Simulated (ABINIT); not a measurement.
Set up this calculation in ABINIT 10.8.3 (patched build), as the native input.

| Property | Result |
| --- | --- |
| Task | band structure |
| Functional | PBEsol |
| Potentials or basis | JTH PAW PBE v2.0 |
| Cutoff | 517 eV |
| k mesh | 9 × 9 × 9 |
| Occupations | fermi-dirac, width 0.05 eV |
| Spin | no spin polarisation |
| Fine-grid cutoff | 1034.03 eV |

Crystal: AlRh.

```
Rh Al
1.0
     2.97732    0.00000    0.00000
     0.00000    2.97732    0.00000
     0.00000    0.00000    2.97732
Rh Al
1 1
Direct
  0.50000 0.50000 0.50000
  0.00000 0.00000 0.00000
```

The cell comes from a database or a generator and needn't be the stable form of this composition.

These files were run (other wordings do the same):

run.abi

```
# Datasets: ground state, then fixed potential
ndtset 2

# Pseudopotentials
pp_dirpath "./"
pseudos "Rh.GGA_PBE-JTH.xml, Al.GGA_PBE-JTH.xml"

# Structure
acell 5.626324053 5.626324053 5.626324053
rprim
     1.0000000000     0.0000000000     0.0000000000
     0.0000000000     1.0000000000     0.0000000000
     0.0000000000     0.0000000000     1.0000000000
ntypat 2
znucl 45 13
natom 2
typat 1 2
xcart
     1.4886612350     1.4886612350     1.4886612350
     0.0000000000     0.0000000000     0.0000000000 Angstrom

# Plane-wave basis
ecut 19.0
pawecutdg 38.0
pawxcdev 0

# Exchange and correlation
ixc -116133

# Bands and occupations
occopt 3
tsmear 0.05 eV

# SCF cycle
nstep 100

# Output
iomode 3
prtwf 0
prteig 0
prtebands 0
prtden1 1
prtvha1 1
prtvclmb1 1
prtpot1 1

# Dataset 1
kptopt1 1
ngkpt1 9 9 9
nshiftk1 1
shiftk1 0.0 0.0 0.0
nband1 14
tolvrs1 1.0e-9

# Dataset 2: bands along G-X-M-G-R-X
iscf2 -2
getden2 1
nband2 20
nbdbuf2 4
tolwfr2 1.0e-11
kptopt2 -5
ndivsm2 5
prteig2 1
kptbounds2
     0.0000000000     0.0000000000     0.0000000000
     0.0000000000     0.5000000000     0.0000000000
     0.5000000000     0.5000000000     0.0000000000
     0.0000000000     0.0000000000     0.0000000000
     0.5000000000     0.5000000000     0.5000000000
     0.0000000000     0.5000000000     0.0000000000
```

Potentials or basis: JTH PAW PBE v2.0.

Command:

```console
$ abinit run.abi > log 2>&1
```

It gave:

```
Pressure                                              : -0.8 GPa
Band gap on the k mesh                                : none (metal or under the smearing width)
Valence electrons inside the program's atomic spheres : Rh 15.03; Al 0.81
```

Caveat: the PAW data sets were made with another functional, which shifts forces and pressure a little.

It took 25 s on 1 thread of Arm Neoverse V1, on a shared host, peak memory 0.11 GiB.
